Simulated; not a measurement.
## CsAu: the effect of functional

Crystal: CsAu.

```
Au Cs
1.0
     4.22942    0.00000    0.00000
     0.00000    4.22942    0.00000
     0.00000    0.00000    4.22942
Au Cs
1 1
Direct
  0.00000 0.00000 0.00000
  0.50000 0.50000 0.50000
```

The cell isn't the ideal one: volume scaled by 0.98.

Alike in all runs:

| Item | Value |
| --- | --- |
| Program | unnamed code |
| Task | single point |
| Potentials or basis | all-electron LAPW, scalar-relativistic |
| Cutoff | 125 eV (chosen from the basis error) |
| Basis error allowed | 0.001 eV/atom |
| k mesh | 6 × 6 × 6 |
| Occupations | fermi-dirac, width 0.05 eV |
| Spin | no spin polarisation |

```tsv
functional	gap on the mesh (eV)	pressure (GPa)
LDA	0.86	-2.0
PBEsol	?	?
r2SCAN	1.28	0.5
```

Problem. What does the run with functional PBEsol give?

Solution. gap on the mesh 0.86 eV; pressure -0.6 GPa.

Caveats: spin-orbit coupling is left out, which moves the levels of the heavy elements.

A k mesh can miss the band edges.

Wall-clock times with 2 atoms in the input: LDA single point, 4.3 s; PBEsol single point, 4.3 s; r2SCAN single point, 6.1 s. They ran on one thread of Intel Xeon 6975P-C (Granite Rapids). Each time covers all that its run computed. The hosts were shared, so the times are rough. The program was a development build.
